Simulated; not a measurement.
LaAl2Ge2 under changes of volume

One of the cells (22.428 Å³/atom); the others are scaled copies at fixed shape and fractional positions:

```
La Ge Al
1.0
     4.29700    0.00000    0.00000
    -2.14850    3.72131    0.00000
     0.00000    0.00000    7.01300
La Ge Al
1 2 2
Direct
  0.00000 0.00000 0.00000
  0.66667 0.33333 0.72808
  0.33333 0.66667 0.27192
  0.66667 0.33333 0.36130
  0.33333 0.66667 0.63870
```

| Quantity | Value |
| --- | --- |
| Program | unnamed code |
| Functional | PBE |
| Potentials or basis | built-in PAW |
| Cutoff | 420 eV (not typed: the program's choice for these potentials) |
| k mesh | 7 × 7 × 4 |
| Occupations | fermi-dirac, width 0.05 eV |
| Spin | no spin polarisation |

```csv
volume (Å³/atom),energy over the lowest point (meV/atom),pressure (GPa),largest force (eV/Å)
21.083,32.71,6.5,0.317
21.531,17.32,4.6,0.260
21.980,7.07,2.8,0.207
22.428,?,?,?
22.877,0.00,-0.2,0.113
23.325,2.29,-1.4,0.073
23.774,7.95,-2.6,0.036
```

Problem. What does the run at 22.428 Å³/atom give?

Solution. Energy over the lowest point 1.46 meV/atom; pressure 1.2 GPa; largest force 0.158 eV/Å.

Worked out: A Birch-Murnaghan fit of order 3 (a polynomial in V^(-2/3)) to the other rows has its minimum at 22.82 Å³/atom with B0 = V·E''(V) = 69 GPa and B' = 4.4 at fixed shape and positions, which overstates the stiffness. It gives 1.46 meV/atom at 22.428 Å³/atom, against the run's 1.46, and -dE/dV = 1.2 GPa, against 1.2.

Energies are extrapolated to zero smearing.

Run times: 7 timed runs behind this (PBE single point; inputs of 5 atoms) took 2.8 to 4.1 s of wall time each (median 3.6 s), on 2 threads of Arm Neoverse V1. Launch command: `dft run input.yaml --threads 2 --pin off --max-ram 5120MiB --backend cpu --events-out ev --progress --plain --runs-dir out`. The hosts were shared with other jobs. The program was a development build.
